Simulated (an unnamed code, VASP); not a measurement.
Given: the input of a run of the unnamed code on CoO.

The input input.yaml:

```yaml
crystal:
  lattice:
    - [0.0, 2.1171941998, 2.1171941998]
    - [2.1171941998, 0.0, 2.1171941998]
    - [2.1171941998, 2.1171941998, 0.0]
  atoms:
    - { symbol: Co, position: [0.0, 0.0, 0.0], spin: 2.0 }
    - { symbol: O, position: [0.5, 0.5, 0.5] }
hamiltonian:
  xc: blyp
  pseudopotentials: { kind: paw }
  dispersion: d3bj
magnetization:
  spin_polarized: true
kpoints:
  mp_grid: { grid: [11, 11, 11] }
scf:
  occupations: { method: fermi_dirac, width: 0.05 }
output:
  forces: true
  stress: true
  eigenvalues: true
```

Potentials or basis: unnamed-code PAW.

Run with:

```sh
$ dft run input.yaml --threads 2 --pin off --max-ram 5120MiB --backend cpu --events-out ev --progress --plain --runs-dir out
```

Question: Set up the same calculation for VASP 6.6.1. Potentials there: VASP PAW PBE potentials, release 64 (Co, O).

Answer: As run (the cutoff follows the program's own potentials):

File INCAR:

```
SYSTEM = CoO
PREC     = Accurate       ! precision mode
ENCUT    = 520            ! plane-wave cutoff, eV
EDIFF    = 1E-6           ! SCF threshold, eV
ISMEAR   = -1             ! smearing method
SIGMA    = 0.05           ! smearing width, eV
LREAL    = .FALSE.        ! projectors in reciprocal space
LASPH    = .TRUE.         ! aspherical terms in the spheres
NELM     = 150            ! most SCF steps
ALGO     = Normal         ! electronic algorithm
ISIF     = 2              ! what is computed and relaxed
LWAVE    = .FALSE.        ! write WAVECAR
LCHARG   = .FALSE.        ! write CHGCAR
ISPIN    = 2              ! spin polarisation
MAGMOM   = 2 0            ! initial moments
LORBIT   = 11             ! projections on sites
LMAXMIX  = 4              ! l up to which the mixer works
GGA      = B5             ! functional
ALDAX    = 1.0          
AGGAX    = 1.0          
AGGAC    = 1.0          
ALDAC    = 0.0          
IVDW     = 12             ! dispersion correction
VDW_S6   = 1.0          
VDW_S8   = 2.6996       
VDW_A1   = 0.4298       
VDW_A2   = 4.2359       
NBANDS   = 18             ! bands
```

KPOINTS

```
regular mesh
0
G
  11 11 11
  0 0 0
```

File POSCAR:

```
CoO
1.0
    0.0000000000      2.1171941998      2.1171941998
    2.1171941998      0.0000000000      2.1171941998
    2.1171941998      2.1171941998      0.0000000000
Co O
1 1
Direct
    0.0000000000      0.0000000000      0.0000000000
    0.5000000000      0.5000000000      0.5000000000
```

Potentials or basis: VASP PAW PBE potentials, release 64 (Co, O).

Run with:

```bash
$ cat potpaw_PBE.64/Co/POTCAR potpaw_PBE.64/O/POTCAR > POTCAR
$ mpirun -np 1 vasp_std > vasp.out
```

Both were run:

|  | VASP | unnamed code | unnamed code less VASP |
| --- | --- | --- | --- |
| gap on the k mesh at the Fermi level (eV) | none | none | - |
| pressure (GPa) | 11.5 | 12.2 | +0.71 |
| net moment per atom (μB) | 1.33 | 1.37 | +0.045 |
| size of the moment on the site where the two differ most (μB) | 0.24 | 0.28 | +0.039 |
| dispersion energy (meV/atom) | -485.4 | -485.4 | -0.04 |

Site moments also hang on the region over which each program counts them. A gap of «none» marks a metal or a gap that the smearing closes. The two sets of potentials don't hold the same shells in valence.

Caveats: a cell with one magnetic atom can't hold antiferromagnetic order, which such compounds often take; semilocal functionals often make such compounds metallic where correlation or magnetic order opens a gap, which also shifts bond lengths; pairwise dispersion overbinds metals, which lowers pressure and volume; the PAW data sets were made with another functional, which shifts forces and pressure a little (VASP); the pressure holds a Pulay correction of +0.9 GPa for the finite cutoff (unnamed code); the PAW data sets come from PBE, with cores solved anew for the run's functional, which leaves a small shift of forces and pressure (unnamed code).

Cost of the runs:

- unnamed code: 2.7 s of wall time on 2 threads of an Arm Neoverse V1, started by `dft run input.yaml --threads 2 --pin off --max-ram 5120MiB --backend cpu --events-out ev --progress --plain --runs-dir out`.

Each run was timed once on a host shared with other jobs, which can slow it. A time includes anything else that the run computed. The unnamed code was a development build. These times show the scale of the cost.
